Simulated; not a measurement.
**Settings compared: Sr₂TiO₄**

Input:

```yaml
crystal:
  lattice:
    - [-1.96011225, 1.96011225, 6.35875756]
    - [1.96011225, -1.96011225, 6.35875756]
    - [1.96011225, 1.96011225, -6.35875756]
  atoms:
    - { symbol: Sr, position: [0.355, 0.355, 0.0] }
    - { symbol: Sr, position: [0.645, 0.645, 0.0] }
    - { symbol: Ti, position: [0.0, 0.0, 0.0] }
    - { symbol: O, position: [0.5, 0.0, 0.5] }
    - { symbol: O, position: [0.0, 0.5, 0.5] }
    - { symbol: O, position: [0.152, 0.152, 0.0] }
    - { symbol: O, position: [0.848, 0.848, 0.0] }
kpoints:
  mp_grid: { grid: [6, 6, 6], shift: [0, 0, 0] }
magnetization:
  spin_polarized: true
scf:
  occupations: { method: fermi_dirac }
hamiltonian:
  pseudopotentials: { kind: paw }
  xc: r2scan
  hubbard: { projectors: atomic, sites: [{ species: Ti, l: d, u_eff: 3.0 }] }
basis:
  ecutwfc: 500
output:
  forces: true
  stress: true
  eigenvalues: true
  write_density: true
  write_potential: true
  elf: true
  volumetric_format: npy
```

The command:

```bash
dft run input.yaml --threads 1 --pin off --max-ram 2560MiB --backend cpu --events-out ev --progress --plain --runs-dir out
```

Origin of the cell: a database entry, scaled a little.

The smearing width isn't typed, so it takes its default of 0.1 eV.

Output of this run (shortened):

```
basis.fft_grid_basis auto: the FFT boxes are laid along the combinations [[1, -1, 0], [0, 1, 0], [1, 0, 1]] of the cell's own vectors, 5.544, 6.937 and 3.920 Å long. The dense box has 45×54×30 points. […]
band count auto-derived: 36 (N_el = 56.0; filled up to band 28; 35 by the electrons, moments and atoms)
Pseudopotentials: kind: paw
Pseudopotential: Sr, paw, valence charge 10, recommended cutoff 500 eV (meta_gga), Sr.paw
Pseudopotential: Ti, paw, valence charge 12, recommended cutoff 500 eV (meta_gga), Ti.paw
Pseudopotential: O, paw, valence charge 6, recommended cutoff 500 eV (meta_gga), O.paw
Functional definition: r2SCAN
  exchange = r2scan_x(k0 = k0, k1 = k1, a1 = a1)
  correlation = r2scan_c
Crystal: 7 atoms, lattice volume = 97.722 Å³
Basis set: ecut = 500 eV, 2471 PW (Γ), FFT grids on a1−a2, a2, a1+a3, exchange–correlation on 180×216×120 points (64 copies of the dense FFT grid, shifted against one another)
[… 13 lines left out …]
Initial density: superposition of atomic densities (chi_scale 0.1, normalization cell, long waves kept (reshape's long-wave potential 0.18 eV rms))
Functional: x = r2scan, c = r2scan; τ floored in thin density (d = 2e-4 eV/Å³)
SCF iter   1: F=—  HF=-11898.262945 eV  Δρ=3.12e-2  dr2=5.02e0  dr2_τ=1.09e-1  dr2_m=0.00e0  M=0.000 μB ∫|m|=0.000 μB
SCF iter   2: F=—  HF=-11898.028475 eV  Δρ=2.05e-2  dr2=1.93e0  dr2_τ=1.50e-2  dr2_m=0.00e0  M=0.000 μB ∫|m|=0.000 μB  defer=55
SCF iter   3: F=—  HF=-11897.583319 eV  Δρ=9.53e-3  dr2=2.48e-1  dr2_τ=4.39e-3  dr2_m=9.85e-3  M=0.205 μB ∫|m|=0.206 μB  defer=52
SCF iter   4: F=—  HF=-11897.899016 eV  Δρ=7.78e-3  dr2=1.49e-1  dr2_τ=3.37e-3  dr2_m=7.80e-3  M=0.000 μB ∫|m|=0.036 μB  defer=67
SCF iter   5: F=—  HF=-11898.333640 eV  Δρ=4.30e-3  dr2=7.12e-2  dr2_τ=1.01e-3  dr2_m=0.00e0  M=0.000 μB ∫|m|=0.000 μB  defer=15
[… 2 lines left out …]
SCF iter   8: F=—  HF=-11898.480360 eV  Δρ=5.74e-4  dr2=1.28e-3  dr2_τ=3.24e-5  dr2_m=0.00e0  M=0.000 μB ∫|m|=0.000 μB  defer=40
SCF iter   9: F=—  HF=-11898.480384 eV  Δρ=2.62e-4  dr2=2.36e-4  dr2_τ=2.62e-6  dr2_m=0.00e0  M=0.000 μB ∫|m|=0.000 μB  defer=40
SCF iter  10: F=—  HF=-11898.480373 eV  Δρ=7.87e-5  dr2=2.49e-5  dr2_τ=6.18e-7  dr2_m=0.00e0  M=0.000 μB ∫|m|=0.000 μB  defer=40
SCF iter  11: F=—  HF=-11898.480480 eV  Δρ=1.07e-5  dr2=4.95e-7  dr2_τ=1.45e-8  dr2_m=0.00e0  M=0.000 μB ∫|m|=0.000 μB  defer=43
SCF iter  12: F=-11898.480480 eV  HF=-11898.480480 eV  Δρ=2.93e-6  dr2=2.92e-8  dr2_τ=6.80e-10  dr2_m=0.00e0  M=0.000 μB ∫|m|=0.000 μB
SCF 1 converged in 12 iterations: F = -11898.480480 eV  dr2 = 2.92e-8
SCF converged after 12 iterations
Magnetization: 0.0000 μB (28.0000 up, 28.0000 down)
Absolute magnetization: 0.0000 μB (∫|ρ↑−ρ↓|)
Spin contamination: 0.0000 ħ² per cell (⟨S²⟩ above its minimum at these occupations)
Per-site moments (μB) at R_I (Å): [(0.0, 1.064933), (0.0, 1.064933), (0.0, 0.797388), (0.0, 0.808546), (0.0, 0.808546), (0.0, 0.797388), (0.0, 0.797388)]
Free energy (F): -11898.480480 eV
Harris-Foulkes:  -11898.480480 eV  (|F-HF|=1.39e-9)
Internal energy: -11898.480480 eV  (E = F + TS)
E sigma→0 (E₀):  -11898.480480 eV
Entropy (-TS):   -0.000000 eV (-0.000 meV/atom)
Fermi energy:    9.942707 eV
--- Per-component energies (eV) ---
  E_band       = -348.706817
  E_kinetic    = 1474.408746
  E_local      = -3882.444461  (includes V_loc(G=0)·N_el)
  E_nonlocal   = 592.474440
  E_hartree    = 1367.888789
  E_xc         = -720.356670
  E_vxc        = -920.482774  (∫ρ·V_xc dr)
  E_hubbard    = 3.359952  (on-site DFT+U / exact-exchange correction)
  E_vhub       = 1.137585  (the Hubbard potential's part of the band-sum identity)
  E_paw        = -7124.348100  (= ΣΔE_a)
  E_vpaw       = -405.276884  (= ΣTr[D̂ρ^β])
  E_aug_tail   = 0.004228  (compensation charges beyond the density's cutoff)
  E_vtau       = 55.700231  (kinetic-family band-sum trace: ∫τ·v_τ [+ j·A + Jᵃ·Aᵃ] dr)
  E_ewald      = -3608.794111
[… 8 lines left out …]
  atom   4  O      0.000000     0.000000     0.000000
  atom   5  O      0.000000    -0.000000     0.000000
  atom   6  O      0.000000     0.000000     1.350892
  atom   7  O      0.000000     0.000000    -1.350892
  max |Σ_I F_I| component: 2.22e-16 eV/Å
--- Stress (GPa, compression-positive) ---
       -1.597580      -0.000000      -0.000000
       -0.000000      -1.597580       0.000000
       -0.000000       0.000000       1.395667
  P = ⅓ Tr σ = -0.5998 GPa (-5.998 kbar)
Occupation matrices written to <dir>
```

The same input was run again with these changes:

1. `hamiltonian.dispersion` default → d4; `crystal.symmetry` default → { detect: false }
2. `kpoints.mp_grid.shift` [0, 0, 0] → [0.5, 0.5, 0.5]
3. `hamiltonian.hubbard` { projectors: atomic, sites: [{ species: Ti, l: d, u_eff: 3.0 }] } → { sites: [{ species: Ti, l: d, u_eff: 3.0 }], double_counting: fll }
4. `magnetization` { spin_polarized: true } → { spin_polarized: true } (starts: ferro); `hamiltonian.hubbard` { projectors: atomic, sites: [{ species: Ti, l: d, u_eff: 3.0 }] } → { sites: [{ species: Ti, l: d, u_eff: 4.0 }], double_counting: fll }; `scf.lower_state_search` default → light; typed moments: Sr1 1, Sr2 2, Ti3 1, O4 1, O5 3, O6 3, O7 2

```tsv
run	end	SCF iterations	P (GPa)	max force component (eV/Å)	moment (μB)	ΔE(σ→0) (meV/atom)
base	converged	12	-0.60	1.351	0.00	0
1	converged	12	-1.44	1.342	0.00	–
2	converged	12	-0.60	1.351	0.00	0.00
3	converged	12	-0.86	1.287	0.00	–
4	converged	21	-0.57	1.325	0.00	–
```

Energies are compared only where functional, datasets, charge and starting cell are the same.

Caveats of the base run: spin is on but no moment was typed.

Run 4: a starting moment was lost; typed moments were cut to what the open shells hold.

The base run ran for 29 s of wall time on 1 CPU thread(s) of a shared host, from the program's own first density.
